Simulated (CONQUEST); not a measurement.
Crystal: RbCl.

```
Rb Cl
1.0
     4.63014    0.00000    0.00000
     0.00000    4.63014    0.00000
     0.00000    0.00000    6.54800
Rb Cl
2 2
Cartesian
  0.0000 0.0000 0.0000
  2.3151 2.3151 3.2740
  0.0000 0.0000 3.2740
  2.3151 2.3151 0.0000
```

| Property | Result |
| --- | --- |
| Program | CONQUEST 1.3 |
| Task | single point |
| Functional | PBE |
| Potentials or basis | PseudoDojo NC PBE, DZP, grid cutoff 120 Ha |
| k mesh | 6 × 6 × 4 |
| Occupations | fermi-dirac, width 0.05 eV |
| Spin | no spin polarisation |

On this cell: pressure 1.1 GPa; largest force zero by symmetry; band gap on the k mesh 5.09 eV.

The same run follows on a disturbed copy (atoms moved at random, drawn with an rms of 0.05 Å):

```xyz
4
Lattice="4.6301 0.0000 0.0000 0.0000 4.6301 0.0000 0.0000 0.0000 6.5480" Properties=species:S:1:pos:R:3 pbc="T T T"
Rb    0.0053    4.5982    6.5160
Rb    2.3203    2.2831    3.2420
Cl    2.3031    2.2881    6.4924
Cl    4.6182    4.6032    3.2184
```

Question: What changes?

Answer: The energy moves by +0.3 meV/atom; pressure 1.2 GPa; largest force 0.046 eV/Å; band gap on the k mesh 5.09 eV.

Forces on the atoms (eV/Å):
```
Rb  -0.020  0.005 -0.031
Rb  -0.020  0.005 -0.031
Cl   0.027 -0.006  0.037
Cl   0.027 -0.006  0.037
```

The forces don't sum to zero, so they hold noise of the program's grid.

Caveats: the box holds several primitive cells, so bands are folded and the points are those of the box's own zone; the basis of atomic orbitals isn't converged, which shifts pressures, moduli and gaps; the run breaks the cell's symmetry a little (some runs).

A k mesh can miss the band edges.

Of two timed runs behind this (PBE single point), the shorter took 75 s of wall time and the longer 77 s, on one thread of Intel Xeon Platinum 8488C (Sapphire Rapids). Launch command: `Conquest`. The hosts were shared, so the times are rough.
